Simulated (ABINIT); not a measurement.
# YHSe (P-6m2) in ABINIT: notebook

Aim: see how the results for YHSe move with the level of theory and the settings. Levels: PBE, LDA. Tasks: single point.

Program: ABINIT 10.8.3 (patched build). These are calculated values, not measurements. Logs are shortened: lines on timing, memory, paths and dates and some standing lists are left out, and cuts for length are marked. The log counts tension as positive stress, the text compression.

## 1. The structure

It takes space group P-6m2 (No. 187, hexagonal). The conventional cell has a = 3.841 Å, b = 3.841 Å, c = 3.916 Å, α = 90.00°, β = 90.00°, γ = 120.00°. Y (site symmetry -6m2) is surrounded by 3 H at 2.22 Å. Se (site symmetry -6m2) is surrounded by 6 Y at 2.96 Å and 6 H at 2.96 Å. Around H (site symmetry -6m2) lie 3 Y at 2.22 Å.

The cell comes from a database or a generator and needn't be the stable form of this composition.

## 2. Single point, PBE (atoms moved at random)

run.abi

```
# Pseudopotentials
pp_dirpath "./"
pseudos "39_Y_11_2.1_2.4_pbe_n_v1.0.psp8, 34_Se_16_1.9_2.1_pbe_n_v1.0.psp8, 01_H_1_1.0_1.0_pbe_v1.0.psp8"

# Structure
acell 7.2583082882 7.2583082882 7.3993162958
rprim
     1.0000000000     0.0000000000     0.0000000000
    -0.5000000000     0.8660254038     0.0000000000
     0.0000000000     0.0000000000     1.0000000000
ntypat 3
znucl 39 34 1
natom 3
typat 1 2 3
xred
     0.0049160000     0.0055590000     0.0035260000
     0.6662120000     0.3287130000     0.4979440000
     0.3316320000     0.6652470000     0.0015840000
chkprim 0
chksymtnons 0
tolsym 1.0e-6

# Plane-wave basis
ecut 30.0

# k points
kptopt 1
ngkpt 6 6 5
nshiftk 1
shiftk 0.0 0.0 0.0

# Exchange and correlation
ixc 11

# Bands and occupations
nband 18
occopt 3
tsmear 0.05 eV

# SCF cycle
nstep 100
tolvrs 1.0e-10

# Output
iomode 3
prtwf 0
prtden 0
prteig 0
prtebands 0
```

Potentials or basis: SPMS NC PBE v1.0.

Started as:

```sh
$ abinit run.abi > log 2>&1
```

run.abo:

```text
.Version 10.8.3 of ABINIT
 Symmetries : space group P1 (#  1); Bravais aP (primitive triclinic)
================================================================================
 Values of the parameters that define the memory need of the present run
     intxc =       0    ionmov =       0      iscf =       7    lmnmax =       6
     lnmax =       6     mgfft =      40  mpssoang =       3    mqgrid =    3001
     natom =       3  nloc_mem =       1    nspden =       1   nspinor =       1
    nsppol =       1      nsym =       1    n1xccc =    2501    ntypat =       3
    occopt =       3   xclevel =       2
       mpw =        2673          nfft =       51840          nkpt =          92
================================================================================
================================================================================

--------------------------------------------------------------------------------
------------- Echo of variables that govern the present computation ------------
--------------------------------------------------------------------------------
 -outvars: echo values of preprocessed input variables --------
            acell      7.2583082882E+00  7.2583082882E+00  7.3993162958E+00 Bohr
              amu      8.89058500E+01  7.89600000E+01  1.00794000E+00
          chkprim           0
      chksymtnons           0
             ecut      3.00000000E+01 Hartree
                       outvar_i_n : Printing only first  50 k-points.
              ixc          11
                       outvar_i_n : Printing only first  50 k-points.
         kptrlatt        6    0    0      0    6    0      0    0    5
          kptrlen      3.69965815E+01
            natom           3
            nband          18
            ngfft          36      36      40
             nkpt          92
            nstep         100
             nsym           1
           ntypat           3
                       prtocc : prtvol=0, do not print more k-points.
           occopt           3
           prtden           0
        prtebands           0
           prteig           0
            prtwf           0
            rprim      1.0000000000E+00  0.0000000000E+00  0.0000000000E+00
                      -5.0000000000E-01  8.6602540380E-01  0.0000000000E+00
                       0.0000000000E+00  0.0000000000E+00  1.0000000000E+00
          spgroup           1
           tolsym      1.00000000E-06
           tolvrs      1.00000000E-10
           tsmear      1.83746611E-03 Hartree
            typat      1  2  3
                       outvars : Printing only first  50 k-points.
           xangst      8.2061497934E-03  1.8491146901E-02  1.3806227739E-02
                       1.9275925147E+00  1.0934125510E+00  1.9497244088E+00
                      -3.8082834169E-03  2.2128404394E+00  6.2022304988E-03
            xcart      1.5507375658E-02  3.4943203397E-02  2.6089989259E-02
                       3.6426219351E+00  2.0662502641E+00  3.6844451536E+00
                      -7.1966126678E-03  4.1816623907E+00  1.1720517013E-02
             xred      4.9160000000E-03  5.5590000000E-03  3.5260000000E-03
                       6.6621200000E-01  3.2871300000E-01  4.9794400000E-01
                       3.3163200000E-01  6.6524700000E-01  1.5840000000E-03
            znucl       39.00000   34.00000    1.00000

================================================================================

 chkinp: Checking input parameters for consistency.

================================================================================
== DATASET  1 ==================================================================

--- !DatasetInfo
iteration_state: {dtset: 1, }
dimensions: {natom: 3, nkpt: 92, mband: 18, nsppol: 1, nspinor: 1, nspden: 1, mpw: 2673, }
cutoff_energies: {ecut:  30.0, pawecutdg:  -1.0, }
electrons: {nelect:   2.80000000E+01, charge:   0.00000000E+00, occopt:   3.00000000E+00, tsmear:   1.83746611E-03, }
meta: {optdriver: 0, ionmov: 0, optcell: 0, iscf: 7, paral_kgb: 0, }
...

 Exchange-correlation functional for the present dataset will be:
  GGA: Perdew-Burke-Ernzerhof functional - ixc=11
  J.P.Perdew, K.Burke, M.Ernzerhof, PRL 77, 3865 (1996)

 Real(R)+Recip(G) space primitive vectors, cartesian coordinates (Bohr,Bohr^-1):
 R(1)=  7.2583083  0.0000000  0.0000000  G(1)=  0.1377732  0.0795434  0.0000000
 R(2)= -3.6291541  6.2858794  0.0000000  G(2)=  0.0000000  0.1590867  0.0000000
 R(3)=  0.0000000  0.0000000  7.3993163  G(3)=  0.0000000  0.0000000  0.1351476
 Unit cell volume ucvol=  3.3759270E+02 bohr^3
 Angles (23,13,12)=  9.00000000E+01  9.00000000E+01  1.20000000E+02 degrees

 getcut: wavevector=  0.0000  0.0000  0.0000  ngfft=  36  36  40
         ecut(hartree)=     30.000   => boxcut(ratio)=   2.01160

--- Pseudopotential description ------------------------------------------------
- pspini: atom type   1  psp file is ./39_Y_11_2.1_2.4_pbe_n_v1.0.psp8
    8   11    2    4       600   0.00000      pspcod,pspxc,lmax,lloc,mmax,r2well
    5.99000000000000    4.00000000000000    0.00000000000000   rchrg,fchrg,qchrg
     nproj     2     2     2
     extension_switch     1

- pspini: atom type   2  psp file is ./34_Se_16_1.9_2.1_pbe_n_v1.0.psp8
    8   11    2    4       600   0.00000      pspcod,pspxc,lmax,lloc,mmax,r2well
    5.99000000000000    5.00000000000000    0.00000000000000   rchrg,fchrg,qchrg
     nproj     2     2     2
     extension_switch     1

- pspini: atom type   3  psp file is ./01_H_1_1.0_1.0_pbe_v1.0.psp8
    8   11    1    4       300   0.00000      pspcod,pspxc,lmax,lloc,mmax,r2well
    2.99000000000000    0.00000000000000    0.00000000000000   rchrg,fchrg,qchrg
     nproj     2     1
     extension_switch     1

   2.01254057E+03                                ecore*ucvol(ha*bohr**3)
--------------------------------------------------------------------------------

================================================================================

--- !BeginCycle
iteration_state: {dtset: 1, }
solver: {iscf: 7, nstep: 100, nline: 4, wfoptalg: 0, }
tolerances: {tolvrs: 1.00E-10, }
...

     iter   Etot(hartree)      deltaE(h)  residm     vres2
 ETOT  1  -156.63388342315    -1.566E+02 1.421E+00 8.646E+01
 ETOT  2  -156.70671749841    -7.283E-02 7.705E-03 1.234E+01
 ETOT  3  -156.70901457040    -2.297E-03 3.570E-03 2.015E-01
 ETOT  4  -156.70904980715    -3.524E-05 2.354E-03 1.747E-02
 ETOT  5  -156.70905164215    -1.835E-06 2.307E-03 3.471E-04
 ETOT  6  -156.70905168780    -4.564E-08 1.836E-03 1.227E-05
 ETOT  7  -156.70905168937    -1.576E-09 1.562E-03 8.950E-07
 ETOT  8  -156.70905168947    -9.794E-11 7.839E-04 8.139E-08
 ETOT  9  -156.70905168949    -1.887E-11 7.389E-04 5.271E-09
 ETOT 10  -156.70905168949    -1.734E-12 4.017E-04 1.118E-10
 ETOT 11  -156.70905168949     6.253E-13 2.689E-04 4.122E-12

 At SCF step   11       vres2   =  4.12E-12 < tolvrs=  1.00E-10 =>converged.

 Cartesian components of stress tensor (hartree/bohr^3)
  sigma(1 1)= -7.68384300E-06  sigma(3 2)= -1.39027329E-06
  sigma(2 2)= -7.45874595E-06  sigma(3 1)=  2.18089195E-08
  sigma(3 3)= -4.87877273E-06  sigma(2 1)=  1.13377586E-06

--- !ResultsGS
iteration_state: {dtset: 1, }
comment   : Summary of ground state results
lattice_vectors:
- [  7.2583083,   0.0000000,   0.0000000, ]
- [ -3.6291541,   6.2858794,   0.0000000, ]
- [  0.0000000,   0.0000000,   7.3993163, ]
lattice_lengths: [   7.25831,    7.25831,    7.39932, ]
lattice_angles: [ 90.000,  90.000, 120.000, ] # degrees, (23, 13, 12)
lattice_volume:   3.3759270E+02
convergence: {deltae:  6.253E-13, res2:  4.122E-12, residm:  2.689E-04, diffor: null, }
etotal    :  -1.56709052E+02
entropy   :   0.00000000E+00
fermie    :   2.16225671E-01
cartesian_stress_tensor: # hartree/bohr^3
- [ -7.68384300E-06,   1.13377586E-06,   2.18089195E-08, ]
- [  1.13377586E-06,  -7.45874595E-06,  -1.39027329E-06, ]
- [  2.18089195E-08,  -1.39027329E-06,  -4.87877273E-06, ]
pressure_GPa:   1.9635E-01
xred      :
- [  4.9160E-03,   5.5590E-03,   3.5260E-03,  Y]
- [  6.6621E-01,   3.2871E-01,   4.9794E-01, Se]
- [  3.3163E-01,   6.6525E-01,   1.5840E-03,  H]
cartesian_forces: # hartree/bohr
- [ -7.55862925E-04,  -4.14651258E-03,  -2.31536200E-03, ]
- [ -1.29633372E-04,   2.93141021E-03,   2.55820525E-03, ]
- [  8.85496298E-04,   1.21510237E-03,  -2.42843255E-04, ]
force_length_stats: {min:   1.52300699E-03, max:   4.80892883E-03, mean:   3.40826638E-03, }
...

 Integrated electronic density in atomic spheres:
 ------------------------------------------------
 Atom  Sphere_radius  Integrated_density
    1        2.00000          7.47646501
    2        2.00000         13.29600448
    3        2.00000          1.39129037
================================================================================

 ----iterations are completed or convergence reached----

 Mean square residual over all n,k,spin=   13.238E-07; max=  26.891E-05
 reduced coordinates (array xred) for    3 atoms
       0.004916000000      0.005559000000      0.003526000000
       0.666212000000      0.328713000000      0.497944000000
       0.331632000000      0.665247000000      0.001584000000
 rms dE/dt=  1.3531E-02; max dE/dt=  2.3308E-02; dE/dt below (all hartree)
    1       0.005492992021      0.023308280602      0.017140617015
    2       0.000947624868     -0.018910004664     -0.018920448570
    3      -0.006420499230     -0.004437438531      0.001805395300

 cartesian coordinates (angstrom) at end:
    1      0.00820614979342     0.01849114690092     0.01380622773920
    2      1.92759251469782     1.09341255104197     1.94972440878220
    3     -0.00380828341689     2.21284043935902     0.00620223049883

 cartesian forces (hartree/bohr) at end:
    1     -0.00075586292522    -0.00414651257985    -0.00231536199857
    2     -0.00012963337243     0.00293141021366     0.00255820525326
    3      0.00088549629765     0.00121510236618    -0.00024284325469
 frms,max,avg= 2.1239306E-03 4.1465126E-03  -9.239E-07  1.543E-06 -1.152E-06 h/b

 cartesian forces (eV/Angstrom) at end:
    1     -0.03886803436986    -0.21322224981691    -0.11906070100327
    2     -0.00666601602877     0.15073917391007     0.13154820324060
    3      0.04553405039864     0.06248307590684    -0.01248750223733
 frms,max,avg= 1.0921690E-01 2.1322225E-01  -4.751E-05  7.936E-05 -5.922E-05 e/A
 length scales=  7.258308288200  7.258308288200  7.399316295800 bohr
              =  3.840931333218  3.840931333218  3.915549557344 angstroms
 Fermi (or HOMO) energy (hartree) =   0.21623   Average Vxc (hartree)=  -0.39442
 Eigenvalues (hartree) for nkpt=  92  k points:
 kpt#   1, nband= 18, wtk=  0.00556, kpt=  0.0000  0.0000  0.0000 (reduced coord)
  -1.54013   -1.53999   -1.53983   -1.53816   -1.53816   -1.35760   -0.62200   -0.61828
  -0.61801   -0.29211    0.05939    0.13044    0.13537    0.13605    0.24573    0.32932
   0.33511    0.33804
      occupation numbers for kpt#   1
   2.00000    2.00000    2.00000    2.00000    2.00000    2.00000    2.00000    2.00000
   2.00000    2.00000    2.00000    2.00000    2.00000    2.00000    0.00000    0.00000
   0.00000    0.00000
 prteigrs : prtvol=0 or 1, do not print more k-points.

--- !EnergyTerms
iteration_state     : {dtset: 1, }
comment             : Components of total free energy in Hartree
kinetic             :  7.69358538672587E+01
hartree             :  3.68284595585333E+01
xc                  : -2.98734589179209E+01
Ewald energy        : -9.78799484267354E+01
psp_core            :  5.96144579872240E+00
local_psp           : -9.81855646101291E+01
non_local_psp       : -5.04958389591433E+01
internal            : -1.56709051689414E+02
'-kT*entropy'       : -7.56943393502284E-11
total_energy        : -1.56709051689490E+02
total_energy_eV     : -4.26427053376411E+03
band_energy         : -2.16765976737323E+01
...

 Cartesian components of stress tensor (hartree/bohr^3)
  sigma(1 1)= -7.68384300E-06  sigma(3 2)= -1.39027329E-06
  sigma(2 2)= -7.45874595E-06  sigma(3 1)=  2.18089195E-08
  sigma(3 3)= -4.87877273E-06  sigma(2 1)=  1.13377586E-06

-Cartesian components of stress tensor (GPa)         [Pressure=  1.9635E-01 GPa]
- sigma(1 1)= -2.26066466E-01  sigma(3 2)= -4.09032524E-02
- sigma(2 2)= -2.19443882E-01  sigma(3 1)=  6.41640563E-04
- sigma(3 3)= -1.43538449E-01  sigma(2 1)=  3.33568374E-02

== END DATASET(S) ==============================================================
================================================================================

 -outvars: echo values of variables after computation  --------
            acell      7.2583082882E+00  7.2583082882E+00  7.3993162958E+00 Bohr
           etotal     -1.5670905169E+02
            fcart     -7.5586292522E-04 -4.1465125798E-03 -2.3153619986E-03
                      -1.2963337243E-04  2.9314102137E-03  2.5582052533E-03
                       8.8549629765E-04  1.2151023662E-03 -2.4284325469E-04
            rprim      1.0000000000E+00  0.0000000000E+00  0.0000000000E+00
                      -5.0000000000E-01  8.6602540380E-01  0.0000000000E+00
                       0.0000000000E+00  0.0000000000E+00  1.0000000000E+00
           strten     -7.6838430009E-06 -7.4587459539E-06 -4.8787727337E-06
                      -1.3902732908E-06  2.1808919461E-08  1.1337758578E-06
           xangst      8.2061497934E-03  1.8491146901E-02  1.3806227739E-02
                       1.9275925147E+00  1.0934125510E+00  1.9497244088E+00
                      -3.8082834169E-03  2.2128404394E+00  6.2022304988E-03
             xred      4.9160000000E-03  5.5590000000E-03  3.5260000000E-03
                       6.6621200000E-01  3.2871300000E-01  4.9794400000E-01
                       3.3163200000E-01  6.6524700000E-01  1.5840000000E-03
 Calculation completed.
```

Wall time 2.5 min (1 thread of Arm Neoverse V1, shared host); peak memory 0.13 GiB.

What came out:

* Free energy: -4264.2705 eV
* Pressure: 0.2 GPa
* Largest force: 0.247 eV/Å
* Band gap on the k mesh: 1.64 eV, indirect (least direct gap 2.07 eV)
* Valence electrons inside the program's atomic spheres: Y 7.48; Se 13.30; H 1.39

Forces on the atoms (eV/Å):
```
Y   -0.039 -0.213 -0.119
Se  -0.007  0.151  0.132
H    0.046  0.062 -0.012
```

Levels at points of the mesh, in eV from the valence-band top:
```csv
k point,band 12,band 13,band 14,band 15,band 16,band 17
"(0.00, 0.00, 0.00)",-1.50,-1.36,-1.34,1.64,3.92,4.07
"(0.50, 0.00, 0.00)",-2.21,-2.00,-1.25,2.95,3.56,4.53
"(0.00, 0.50, 0.00)",-2.14,-1.90,-1.27,2.83,3.51,4.50
"(0.50, 0.50, 0.00)",-2.21,-1.99,-1.25,2.90,3.56,4.53
```

Caveat: an odd mesh through Γ misses points on the zone boundary, where band edges often lie.

## 3. Single point, LDA (cell strained at random)

run.abi

```
pp_dirpath "./"
pseudos "Y.hgh, Se.hgh, H.hgh"

acell 3*1.0
rprim
     7.2554541671    -0.0737522312     0.1098195440
    -3.6915988817     6.3550998242     0.0091368258
     0.1119530448     0.0753925135     7.3675716181
ntypat 3
znucl 39 34 1
natom 3
typat 1 2 3
xred
     0.0000000000     0.0000000000     0.0000000000
     0.6666666667     0.3333333333     0.5000000000
     0.3333333333     0.6666666667     0.0000000000
chkprim 0
chksymtnons 0
tolsym 1.0e-6

ecut 1088.455450 eV

kptopt 1
ngkpt 6 6 5
nshiftk 1
shiftk 0.0 0.0 0.0

ixc 7

nband 9
occopt 3
tsmear 0.00183747

nstep 100
tolvrs 1.0e-10

iomode 3
prtwf 0
prtden 0
prteig 0
prtebands 0
enunit 1
prtvol 2
```

Potentials or basis: HGH LDA.

Started as:

```sh
$ abinit run.abi > log 2>&1
```

It took 94 s on 1 thread of Arm Neoverse V1, shared host; peak memory 0.12 GiB.

Results (log left out):

| Property | Result |
| --- | --- |
| Free energy | -322.2764 eV |
| Pressure | -7.6 GPa |
| Largest force | 0.013 eV/Å |
| Band gap on the k mesh | 1.30 eV, indirect (least direct gap 1.54 eV) |
| Valence electrons inside the program's atomic spheres | Y 0.46; Se 3.32; H 1.30 |

Forces in eV/Å, atoms in the order of the input:
```
Y   -0.003 -0.001  0.013
Se   0.001  0.003 -0.011
H    0.001 -0.001 -0.002
```

Stress tensor (GPa, compression positive):
```
-7.49  1.09 -1.52
 1.09 -8.10 -1.03
-1.52 -1.03 -7.14
```

Levels at points of the mesh, in eV from the valence-band top:
```tsv
k point	band 2	band 3	band 4	band 5	band 6	band 7	band 8	band 9
(0.00, 0.00, 0.00)	-3.60	-1.80	-1.74	-1.55	1.30	3.49	3.61	3.87
(0.50, 0.00, 0.00)	-5.45	-2.44	-2.16	-1.64	2.72	3.08	4.05	4.43
(0.00, 0.50, 0.00)	-5.47	-2.42	-2.15	-1.52	2.63	3.11	4.19	4.49
(0.50, 0.50, 0.00)	-5.48	-2.42	-2.14	-1.48	2.59	3.13	4.24	4.46
```

Caveat: an odd mesh through Γ misses points on the zone boundary, where band edges often lie; HGH potentials are hard and often keep d shells in the core, so these values are rough.

(Part 1 of 2 ends here.)
